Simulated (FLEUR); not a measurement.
# ZrC (Fm-3m) in FLEUR: a series of runs, part 3 of 4

FLEUR MaX-R8.1 (later development tree). Earlier steps stand in the parts before.

### Step 5. Density of states, Wu-Cohen GGA (cell strained at random at fixed volume)

inp.xml reads:

```xml
<?xml version="1.0" encoding="UTF-8" standalone="no"?>
<fleurInput fleurInputVersion="0.39">
   <comment>
      ZrC                                                                                                 
   </comment>
   <calculationSetup>
      <cutoffs Kmax="4.5" Gmax="22.5" GmaxXC="22.5" numbands="0"/>
      <scfLoop itmax="60" minDistance="0.00001" maxIterBroyd="15" imix="Anderson" alpha="0.05" precondParam="0.0" spinf="2.0" sdNocoIR="T"/>
      <coreElectrons ctail="T" frcor="F" kcrel="0" coretail_lmax="0"/>
      <xcFunctional name="wc" relativisticCorrections="F"/>
      <magnetism jspins="1"/>
      <soc l_soc="F" theta="0.0" phi="0.0" spav="F"/>
      <expertModes spex="0" secvar="F"/>
      <geometryOptimization l_f="F" forcealpha="1.0" forcemix="BFGS" epsdisp="0.00001" epsforce="0.00001"/>
      <ldaU l_linMix="F" mixParam="0.05" spinf="1.0"/>
   </calculationSetup>
   <cell>
      <bzIntegration valenceElectrons="16.0" mode="hist" fermiSmearingEnergy="0.00367493">
         <kPointListSelection listName="default-1"/>
         <!-- k-points included here -->
         <xi:include xmlns:xi="http://www.w3.org/2001/XInclude" href="kpts.xml"> </xi:include>
      </bzIntegration>
      <!-- symmetry operations included here -->
      <xi:include xmlns:xi="http://www.w3.org/2001/XInclude" href="sym.xml"> </xi:include>
      <bulkLattice scale="1.0">
[... 31 lines left out ...]
            <stateOccupation state="(2p3/2)" spinUp="0.666667" spinDown="0.666667"/>
         </electronConfig>
         <energyParameters s="2" p="2" d="3" f="4"/>
         <lo type="SCLO" l="0" n="2" eDeriv="2"/>
         <lo type="SCLO" l="1" n="2" eDeriv="2"/>
         <lo type="SCLO" l="2" n="3" eDeriv="2"/>
      </species>
   </atomSpecies>
   <atomGroups>
      <atomGroup species="Zirconium (Zr)">
         <relPos label="                   1">1.000/2.000 1.000/2.000 1.000/2.000</relPos>
         <force calculate="T" relaxXYZ="TTT"/>
      </atomGroup>
      <atomGroup species="Carbon (C)">
         <relPos label="                   2">.0000000000 .0000000000 .0000000000</relPos>
         <force calculate="T" relaxXYZ="TTT"/>
      </atomGroup>
   </atomGroups>
   <output dos="F" band="F" slice="F">
      <checks vchk="F" cdinf="F"/>
      <bandDOS minEnergy="-.5*Htr" maxEnergy="0.5*Htr" sigma="0.015" storeEVData="T"/>
      <vacuumDOS vacdos="F" integ="F" star="F" nstars="0" locx1="0.0" locy1="0.0" locx2="0.0" locy2="0.0" nstm="0" tworkf="0.0"/>
      <unfoldingBand unfoldBand="F" supercellX="1" supercellY="1" supercellZ="1"/>
      <plotting iplot="0" polar="F">
         <plot TwoD="T" vec1="  1.0  0.0  0.0" vec2="  0.0  1.0  0.0" vec3="  0.0  0.0  1.0" zero="  0.0  0.0  0.0" file="plot"/>
      </plotting>
      <chargeDensitySlicing numkpt="0" minEigenval="0.0" maxEigenval="0.0" nnne="0" pallst="F"/>
      <specialOutput eonly="F"/>
      <moessbauerParams electricFieldGradient="T" isomerShift="T" coreHyperfine="T" valenceHyperfine="T"/>
      <magneticCircularDichroism mcd="F" energyLo="-10.0" energyUp="0.0"/>
   </output>
  <!-- We include the file relax.xml here to enable relaxations (see documentation) -->
  <xi:include xmlns:xi="http://www.w3.org/2001/XInclude" href="relax.xml"> <xi:fallback/> </xi:include>
</fleurInput>
```

crystal.txt reads:

```
ZrC
&input cartesian=F /
-0.0565130000  2.3974560000  2.3862720000
2.3388380000  -0.0040050000  2.3337640000
2.3346100000  2.3407200000  0.0002230000
1.8897261246
1.0 1.0 1.0

2
40 0.5000000000  0.5000000000  0.5000000000
6 0.0000000000  0.0000000000  0.0000000000

&kpt div1=6 div2=6 div3=6 gamma=T /
```

inp.xml (dos) reads:

```
<?xml version="1.0" encoding="UTF-8" standalone="no"?>
<fleurInput fleurInputVersion="0.39">
   <comment>
      ZrC                                                                                                 
   </comment>
   <calculationSetup>
      <cutoffs Kmax="4.5" Gmax="22.5" GmaxXC="22.5" numbands="0"/>
      <scfLoop itmax="60" minDistance="0.00001" maxIterBroyd="15" imix="Anderson" alpha="0.05" precondParam="0.0" spinf="2.0" sdNocoIR="T"/>
      <coreElectrons ctail="T" frcor="F" kcrel="0" coretail_lmax="0"/>
      <xcFunctional name="wc" relativisticCorrections="F"/>
      <magnetism jspins="1"/>
      <soc l_soc="F" theta="0.0" phi="0.0" spav="F"/>
      <expertModes spex="0" secvar="F"/>
      <geometryOptimization l_f="F" forcealpha="1.0" forcemix="BFGS" epsdisp="0.00001" epsforce="0.00001"/>
      <ldaU l_linMix="F" mixParam="0.05" spinf="1.0"/>
   </calculationSetup>
   <cell>
      <bzIntegration valenceElectrons="16.0" mode="hist" fermiSmearingEnergy="0.00367493">
         <kPointListSelection listName="default-1"/>
         <!-- k-points included here -->
         <xi:include xmlns:xi="http://www.w3.org/2001/XInclude" href="kpts.xml"> </xi:include>
      </bzIntegration>
      <!-- symmetry operations included here -->
      <xi:include xmlns:xi="http://www.w3.org/2001/XInclude" href="sym.xml"> </xi:include>
      <bulkLattice scale="1.0">
         <bravaisMatrix>
            <row-1>   -0.1067940924795198     4.5305352357790172     4.5094005388014908</row-1>
[... 31 lines left out ...]
         <energyParameters s="2" p="2" d="3" f="4"/>
         <lo type="SCLO" l="0" n="2" eDeriv="2"/>
         <lo type="SCLO" l="1" n="2" eDeriv="2"/>
         <lo type="SCLO" l="2" n="3" eDeriv="2"/>
      </species>
   </atomSpecies>
   <atomGroups>
      <atomGroup species="Zirconium (Zr)">
         <relPos label="                   1">1.000/2.000 1.000/2.000 1.000/2.000</relPos>
         <force calculate="T" relaxXYZ="TTT"/>
      </atomGroup>
      <atomGroup species="Carbon (C)">
         <relPos label="                   2">.0000000000 .0000000000 .0000000000</relPos>
         <force calculate="T" relaxXYZ="TTT"/>
      </atomGroup>
   </atomGroups>
   <output dos="T" band="F" slice="F">
      <checks vchk="F" cdinf="F"/>
      <bandDOS minEnergy="-0.8*Htr" maxEnergy="0.5*Htr" sigma="0.005" storeEVData="T"/>
      <vacuumDOS vacdos="F" integ="F" star="F" nstars="0" locx1="0.0" locy1="0.0" locx2="0.0" locy2="0.0" nstm="0" tworkf="0.0"/>
      <unfoldingBand unfoldBand="F" supercellX="1" supercellY="1" supercellZ="1"/>
      <plotting iplot="0" polar="F">
         <plot TwoD="T" vec1="  1.0  0.0  0.0" vec2="  0.0  1.0  0.0" vec3="  0.0  0.0  1.0" zero="  0.0  0.0  0.0" file="plot"/>
      </plotting>
      <chargeDensitySlicing numkpt="0" minEigenval="0.0" maxEigenval="0.0" nnne="0" pallst="F"/>
      <specialOutput eonly="F"/>
      <moessbauerParams electricFieldGradient="T" isomerShift="T" coreHyperfine="T" valenceHyperfine="T"/>
      <magneticCircularDichroism mcd="F" energyLo="-10.0" energyUp="0.0"/>
   </output>
  <!-- We include the file relax.xml here to enable relaxations (see documentation) -->
  <xi:include xmlns:xi="http://www.w3.org/2001/XInclude" href="relax.xml"> <xi:fallback/> </xi:include>
</fleurInput>
```

Potentials or basis: all-electron, FLAPW.

Run with:

```
$ inpgen -f crystal.txt -profile moderate
$ # inp.xml edited to the form shown
$ fleur_MPI
$ fleur_MPI   # second run, on inp.xml (dos)
```

What it wrote:

```text
Welcome to FLEUR        (www.flapw.de)
      MaX-Release 8.1          (www.max-centre.eu)

 ========== k-point set info ==========
 Selected k-point list: default-1
 k-point list type: mesh
 6 x 6 x 6
 Number of k points: 112

 ------------Calculation Setup---------------------------
 Number of MPI-tasks      :            1
 Number of PE/node        :            1
 Number of OMP-threads    :            1
 Most efficient MPI parallelization for:
           1           2           4           7           8          14          16          28          56         112
 Additional eigenvalue parallelization possible
 Number of basis functions:          357
 Approximate size of matrices (H+S) per k-point:         0.002 GB
 --------------------------------------------------------
Nuclear radius smaller than smallest radial mesh point for atom type 2 -- skipping its core isomer shift
Nuclear radius smaller than smallest radial mesh point for atom type 2 -- skipping its isomer shift
 Iteration:     1   Distance:      21.12131615 me/bohr^3
Nuclear radius smaller than smallest radial mesh point for atom type 2 -- skipping its core isomer shift
Nuclear radius smaller than smallest radial mesh point for atom type 2 -- skipping its isomer shift
 Iteration:     2   Distance:      17.35079049 me/bohr^3
Nuclear radius smaller than smallest radial mesh point for atom type 2 -- skipping its core isomer shift
Nuclear radius smaller than smallest radial mesh point for atom type 2 -- skipping its isomer shift
 Iteration:     3   Distance:       5.75851275 me/bohr^3
Nuclear radius smaller than smallest radial mesh point for atom type 2 -- skipping its core isomer shift
Nuclear radius smaller than smallest radial mesh point for atom type 2 -- skipping its isomer shift
 Iteration:     4   Distance:       4.41655575 me/bohr^3
Nuclear radius smaller than smallest radial mesh point for atom type 2 -- skipping its core isomer shift
Nuclear radius smaller than smallest radial mesh point for atom type 2 -- skipping its isomer shift
 Iteration:     5   Distance:       0.72893962 me/bohr^3
Nuclear radius smaller than smallest radial mesh point for atom type 2 -- skipping its core isomer shift
Nuclear radius smaller than smallest radial mesh point for atom type 2 -- skipping its isomer shift
 Iteration:     6   Distance:       0.76501178 me/bohr^3
Nuclear radius smaller than smallest radial mesh point for atom type 2 -- skipping its core isomer shift
Nuclear radius smaller than smallest radial mesh point for atom type 2 -- skipping its isomer shift
 Iteration:     7   Distance:       0.19521794 me/bohr^3
Nuclear radius smaller than smallest radial mesh point for atom type 2 -- skipping its core isomer shift
Nuclear radius smaller than smallest radial mesh point for atom type 2 -- skipping its isomer shift
 Iteration:     8   Distance:       0.06449134 me/bohr^3
Nuclear radius smaller than smallest radial mesh point for atom type 2 -- skipping its core isomer shift
Nuclear radius smaller than smallest radial mesh point for atom type 2 -- skipping its isomer shift
 Iteration:     9   Distance:       0.01309197 me/bohr^3
Nuclear radius smaller than smallest radial mesh point for atom type 2 -- skipping its core isomer shift
Nuclear radius smaller than smallest radial mesh point for atom type 2 -- skipping its isomer shift
 Iteration:    10   Distance:       0.00480998 me/bohr^3
Nuclear radius smaller than smallest radial mesh point for atom type 2 -- skipping its core isomer shift
Nuclear radius smaller than smallest radial mesh point for atom type 2 -- skipping its isomer shift
 Iteration:    11   Distance:       0.00266614 me/bohr^3
Nuclear radius smaller than smallest radial mesh point for atom type 2 -- skipping its core isomer shift
Nuclear radius smaller than smallest radial mesh point for atom type 2 -- skipping its isomer shift
 Iteration:    12   Distance:       0.00013184 me/bohr^3
Nuclear radius smaller than smallest radial mesh point for atom type 2 -- skipping its core isomer shift
Nuclear radius smaller than smallest radial mesh point for atom type 2 -- skipping its isomer shift
 Iteration:    13   Distance:       0.00012863 me/bohr^3
Nuclear radius smaller than smallest radial mesh point for atom type 2 -- skipping its core isomer shift
Nuclear radius smaller than smallest radial mesh point for atom type 2 -- skipping its isomer shift
 Iteration:    14   Distance:       0.00001201 me/bohr^3
Nuclear radius smaller than smallest radial mesh point for atom type 2 -- skipping its core isomer shift
Nuclear radius smaller than smallest radial mesh point for atom type 2 -- skipping its isomer shift
 Iteration:    15   Distance:       0.00000117 me/bohr^3

 ********************************************************************
 Run finished successfully
 Stop message:
   all done
 ********************************************************************
```

It took 69 s on 1 thread of Arm Neoverse V2, shared host; peak memory 0.12 GiB.

What came out:

```yaml
Free_energy: -98960.3927 eV
Band_gap_on_the_k_mesh: none (metal or under the smearing width)
Valence_electrons_inside_the_program's_atomic_spheres: Zr 9.80; C 2.72 (radii Zr 2.5, C 1.63 bohr)
```

States per cell in windows of 1 eV (zero at the Fermi level; states under -8 eV left out):
| from (eV) | total | INT | MT:2p | MT:1d | MT:1p | MT:1s | MT:1f |
| --- | --- | --- | --- | --- | --- | --- | --- |
| -8.0 | 0.01 | 0.00 | 0.00 | 0.00 | 0.00 | 0.00 | 0.00 |
| -7.0 | 0.00 | 0.00 | 0.00 | 0.00 | 0.00 | 0.00 | 0.00 |
| -6.0 | 0.04 | 0.02 | 0.01 | 0.01 | 0.00 | 0.00 | 0.00 |
| -5.0 | 0.45 | 0.22 | 0.10 | 0.07 | 0.01 | 0.04 | 0.00 |
| -4.0 | 0.98 | 0.45 | 0.25 | 0.17 | 0.03 | 0.06 | 0.01 |
| -3.0 | 2.74 | 1.13 | 0.77 | 0.66 | 0.14 | 0.01 | 0.01 |
| -2.0 | 1.26 | 0.49 | 0.35 | 0.35 | 0.04 | 0.00 | 0.01 |
| -1.0 | 0.55 | 0.20 | 0.20 | 0.11 | 0.02 | 0.00 | 0.01 |
| 0.0 | 0.43 | 0.16 | 0.10 | 0.14 | 0.01 | 0.00 | 0.01 |

Core levels (eV from the Fermi level):
```csv
atom,levels
1 Zr,"1s1/2 -17807.5, 2s1/2 -2461.3, 2p1/2 -2253.1, 2p3/2 -2167.2, 3s1/2 -397.7, 3p1/2 -320.1, 3p3/2 -306.5, 3d3/2 -169.6, 3d5/2 -167.1"
2 C,1s1/2 -264.0
```

Caveat: the k mesh is coarse (spacing up to 0.39 Å⁻¹), so the values aren't converged.

(Part 3 of 4 ends here.)
